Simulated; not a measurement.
# Point defect: Sr on a Be site in BeTe

Computed with DFT PBEsol, scalar-relativistic, plane waves, PAW. Settings: 420 eV cutoff, 2×2×2 k-mesh, shifted by half a step, Gaussian smearing of 0.01 eV, collinear spin in charge +1, -1 alone.

Host crystal, relaxed:

```
Be Te
1.0
     0.00000    2.80296    2.80296
     2.80296    0.00000    2.80296
     2.80296    2.80296    0.00000
Be Te
1 1
Direct
  0.00000 0.00000 0.00000
  0.75000 0.75000 0.75000
```

Supercell of 32 atoms, rows in host cell vectors: 1 1 1; 1 -3 1; 1 1 -3. Atoms relax at the host's cell, keeping the symmetry that the supercell leaves at the site. The cell is small, so energies carry finite-size errors of tenths of an eV. The host's Kohn–Sham gap is 1.84 eV. Atoms are taken from and returned to the elements' standard states. Charged cells are corrected for image charges with the computed static dielectric tensor (mean 8.6) and aligned with the host's potential at far atoms (alignment terms reach 0.86 eV; the program doubts the alignment in some charges, where it is up to 0.86 eV). No band-filling term is added, and the Fermi level counts from the host's valence band top.

Spin-orbit coupling is left out, which matters for the bands and energies of heavy elements.

Defect: Sr on a Be site at (0.000, 0.000, 0.000) of the host cell.

What is the formation energy of the neutral defect?

0.41 eV.

Does the neutral defect carry a moment, and how do its surroundings relax?

The neutral run had no spin polarisation, so a moment wasn't tested. The nearest neighbours before are 4 Te at 2.43 Å; after relaxation the atoms near the site are 4 Te at 2.94 Å; the largest move is 0.52 Å.

Charges +1, 0, -1 were computed. Which is stable where in the gap?

Among the charges computed the stable one is 0 at the valence band top, changing to -1 at 1.83 eV. In charge +1 the extra carrier would gain by moving to a band edge of the host, so it isn't bound in the gap. In charge +1, -1 the cell has partly filled bands: a level of the defect may be part filled, the carrier may sit in the host's bands, or levels may cross between the k points, so transitions that involve it are doubtful. Without the alignment that the program doubts, the level (0/-1) would lie at 2.69 eV, outside the gap, so these runs don't decide whether the defect changes charge there. Levels between neighbouring charges: (+1/0) -0.76 eV, (0/-1) 1.83 eV.

Run times: 7 of the runs behind this needed 3.1 to 24 s of wall time each (median 16 s), on 1 to 4 threads of AMD EPYC 9R45 (Zen 5) or Arm Neoverse V1 (where recorded). For example: PBEsol single point, 16 s on 4 threads; PBEsol relaxation (3 runs), 18 to 24 s each on 4 threads. Launch command of the longest: `dft run input.yaml --threads 4 --pin off --max-ram 6144MiB --backend cpu --events-out ev --progress --plain --runs-dir out`. Each time covers all that its run computed. Some machines were shared, and the program was a development build.
